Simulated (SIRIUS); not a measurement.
# CaS (Oldhamite) under changes of volume

One of the cells (22.979 Å³/atom); the others are scaled copies at fixed shape and fractional positions:

```
CELL_PARAMETERS angstrom
0.00000 2.84300 2.84300
2.84300 0.00000 2.84300
2.84300 2.84300 0.00000
ATOMIC_POSITIONS crystal
Ca 0.00000 0.00000 0.00000
S 0.50000 0.50000 0.50000
```

```yaml
Program: SIRIUS 7.12.0
Functional: PBEsol
Potentials_or_basis: all-electron FP-LAPW
Cutoff: 158 eV
Basis: apw+lo standard
k_mesh: 8 × 8 × 8
Occupations: fermi-dirac, width 0.05 eV
Spin: no spin polarisation
```

```csv
volume (Å³/atom),energy over the lowest point (meV/atom),gap on the mesh (eV)
21.600,?,?
22.060,0.42,2.12
22.519,0.00,2.18
22.979,3.21,2.23
23.439,9.38,2.27
23.898,18.44,2.32
24.358,30.01,2.35
```

What does the run at 21.600 Å³/atom give?

Energy over the lowest point 4.69 meV/atom; gap on the mesh 2.07 eV.

Worked out: A Birch-Murnaghan fit of order 3 (a polynomial in V^(-2/3)) to the other rows has its minimum at 22.33 Å³/atom with B0 = V·E''(V) = 62 GPa and B' = 4.4. It gives 4.68 meV/atom at 21.600 Å³/atom, against the run's 4.69. A straight line through the other rows of the gap, of slope 2.32 eV per unit of ln V, extrapolates to 2.08 eV, against the run's 2.07.

Energies are extrapolated to zero smearing.

A mesh can miss the band edges.

Run times: 7 timed runs behind this (PBEsol equation of state; inputs of 2 atoms) took 28 to 31 s of wall time each (median 31 s), on one thread of Intel Xeon Platinum 8488C (Sapphire Rapids). The hosts were shared, so the times are rough.
